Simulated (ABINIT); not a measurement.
Runs of ABINIT 10.8.3 (patched build) on TiTe2. It takes space group P-3m1 (No. 164, trigonal). The conventional cell has a = 3.777 Å, b = 3.777 Å, c = 6.498 Å, α = 90.00°, β = 90.00°, γ = 120.00°. Te (site symmetry 3m) is surrounded by 3 Ti at 2.77 Å. Ti (site symmetry -3m) is surrounded by 6 Te at 2.77 Å. 

| task | level | potentials or basis | k mesh | cutoff (eV) | fine-grid cutoff | stop of the response cycle (tolvrs) | acoustic sum rule (asr) | gap on the mesh (eV) | pressure (GPa) | largest force (eV/Å) |
| --- | --- | --- | --- | --- | --- | --- | --- | --- | --- | --- |
| single point | PBEsol | PseudoDojo NC SR PBEsol v0.4.1 standard | 6 × 6 × 3 | 1034 | - | - | - | none | -2.3 | 0.18 |
| single point | PBE | unnamed-code NC PBE | 6 × 6 × 3 | 1143 | - | - | - | none | 0.8 | 0.05 |
| single point | RPBE | SG15 NC PBE v1.2 | 6 × 6 × 3 | 707 | - | - | - | none | (b) | 0.05 |
| single point | PBE | JTH PAW PBE v2.0 | 6 × 6 × 3 | 354 | 707.496 eV | - | - | none | 1.0 | 0.03 |
| positron lifetime | LDA | JTH PAW LDA v2.0 | 6 × 6 × 3 | 354 | 707.496 eV | - | - | none | -4.0 | 0.35 |
| single point | PBE | PseudoDojo NC SR PBE v0.4.1 standard | 6 × 6 × 3 | 952 | - | - | - | none | - | 0.04 |
| single point | LDA | PseudoDojo NC SR LDA v0.4.1 standard | 6 × 6 × 3 | 952 | - | - | - | none | - | 0.37 |
| phonons | PBE | JTH PAW PBE v2.0 | 6 × 6 × 4, shifted | 354 | 707.496 eV | 1e-08 | 2 | - | 1.2 | (a) |

Alike in all rows: no spin polarisation; cell as given; smearing fermi-dirac 0.05 eV.

Q: Estimate the missing entries.

A: (a) 0.01; (b) 2.8.

Caveats: this functional lacks dispersion, which binds the layers, so the pressure and a relaxed spacing across them are unreliable (some runs); the potentials were made for another functional, which shifts forces and pressure (some runs); the PAW basis is incomplete for the positron (some runs); the mesh is coarse for a metal's response (some runs).

A k mesh can miss the band edges, and the runs leave out spin-orbit coupling on Te.

A gap of «none» marks a metal or a gap under the smearing width.

The runs don't all hold the same shells in valence.

Run times: 8 timed runs behind this took 17 s to 5.9 min of wall time each (median 37 s), on 1 to 4 threads or MPI ranks of various Arm Neoverse and Intel Xeon processors. Among them: PBE single point (3 runs, 3 atoms), 17 s to 5.9 min each on 1 to 4 threads or MPI ranks; LDA single point (3 atoms), 37 s on 4 MPI ranks; PBEsol single point (3 atoms), 37 s on 4 MPI ranks; RPBE single point (3 atoms), 72 s on one thread; PBE phonon run, 4.7 min on one thread. Launch command of the longest: `abinit run.abi > log 2>&1`. This isn't a like-for-like benchmark. The hosts were shared with other jobs, which can slow a run.
